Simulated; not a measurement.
# KLu₃F₁₀: Field gradients at the nuclei

The cell is a computed structure from the Materials Project (it need not be an observed phase), taken as it stands.

```cif
data_KLu3F10
_symmetry_space_group_name_H-M 'Fm-3m'
_symmetry_Int_Tables_number 225
_cell_length_a 11.2098
_cell_length_b 11.2098
_cell_length_c 11.2098
_cell_angle_alpha 90.000
_cell_angle_beta 90.000
_cell_angle_gamma 90.000
loop_
_atom_site_label
_atom_site_type_symbol
_atom_site_symmetry_multiplicity
_atom_site_Wyckoff_symbol
_atom_site_fract_x
_atom_site_fract_y
_atom_site_fract_z
K K 8 c 0.2500 0.2500 0.2500
Lu Lu 24 e 0.2404 0.5000 0.5000
F9 F 48 i 0.5000 0.6655 0.6655
F21 F 32 f 0.1119 0.1119 0.1119
```

One atom of each set is listed; the run and its k-mesh use a cell of 28 atoms with edges of 7.93, 7.93, 7.93 Å.

All values are calculated (DFT, r2SCAN, plane waves and PAW, scalar-relativistic, 500 eV cutoff, Γ-centred 4×4×4 k-points, Fermi–Dirac smearing 0.02 eV), not measured.

C_Q = eQV_zz/h, which is 24.18 MHz for Q = 1 b and V_zz = 10²¹ V/m²; η = (V_xx − V_yy)/V_zz.

⁴¹K: I = 3/2, Q = 73.40 mb; Lu-176: I = 7, Q = 4970 mb. Nuclear quadrupole moments: year-2017 set (Pyykkö).

| site | atoms | first shell | V_zz (10²¹ V/m²) | η | C_Q (MHz) |
| --- | --- | --- | --- | --- | --- |
| K | 2 | 16 F at 2.68–3.11 Å | 0.00 | – | 0 |
| Lu | 6 | 8 F at 2.13–2.29 Å | 9.74 | 0.00 | 1171 |
| F9 | 12 | 2 Lu at 2.13 Å, angle 149°; also 2 K at 3.11 Å | 5.61 | 0.33 | – |
| F21 | 8 | 3 Lu at 2.29 Å, 1 K at 2.68 Å | -2.48 | 0.00 | – |

An axis of threefold or higher order runs through Lu and F21, so V_zz lies along it and η is zero. K sits on a cubic site, where every gradient vanishes. At F9 V_zz runs parallel to the line that joins its two neighbours (within 1°).

F has no stable isotope with a ground-state quadrupole moment in the table, so no C_Q is given.

At this cell the principal stresses reach 5 GPa in size with r2SCAN, which can matter for small gradients. Without spin–orbit coupling the gradients at and beside Lu can be off by some per cent, at some sites by more.

The run took 1.9 min of wall time (1.9 min of CPU time) and 1.8 GiB at its peak, on 1 thread of Arm Neoverse V1 (aarch64; 8 cores open to the job, memory cap 2.5 GiB, no GPU), a shared host with a load of 0.6 a core.
